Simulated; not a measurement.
Input and command of a calculation (plane waves; scalar-relativistic PAW potentials unless the input names others):

```yaml
crystal:
  lattice:
    - [4.880362715, 0.0, 0.0]
    - [0.0, 4.880362715, 0.0]
    - [0.0, 0.0, 3.2376943753]
  atoms:
    - { symbol: Hf, position: [0.5, 0.5, 0.0] }
    - { symbol: Hf, position: [0.0, 0.0, 0.5] }
    - { symbol: O, position: [0.6947856126, 0.6947856126, 0.5] }
    - { symbol: O, position: [0.8052143874, 0.1947856126, 0.0] }
    - { symbol: O, position: [0.1947856126, 0.8052143874, 0.0] }
    - { symbol: O, position: [0.3052143874, 0.3052143874, 0.5] }
basis:
  ecutwfc: 420
kpoints:
  mp_grid: { grid: [6, 6, 8] }
hamiltonian:
  xc: pbe
scf:
  occupations: { method: gaussian, width: 0.02 }
  max_iter: [1, 2]
output:
  forces: true
  eigenvalues: true
  stress: true
```

```bash
dft run input.yaml --threads 2 --pin off --max-ram 5120MiB --backend cpu --events-out ev --progress --plain --runs-dir out
```

Question: What is wrong with this input?

Answer: The program refuses it, because of a value of the wrong type (scf.max_iter: not typed → [1, 2]). Without that key it is accepted.

Abridged log:
```
Error: YAML parse error: error: line 21 column 13: expected string scalar
  --> <input>:21:13
   |
19 | scf:
20 |   occupations: { method: gaussian, width: 0.02 }
21 |   max_iter: [1, 2]
   |             ^ expected string scalar
22 | output:
23 |   forces: true
   |
```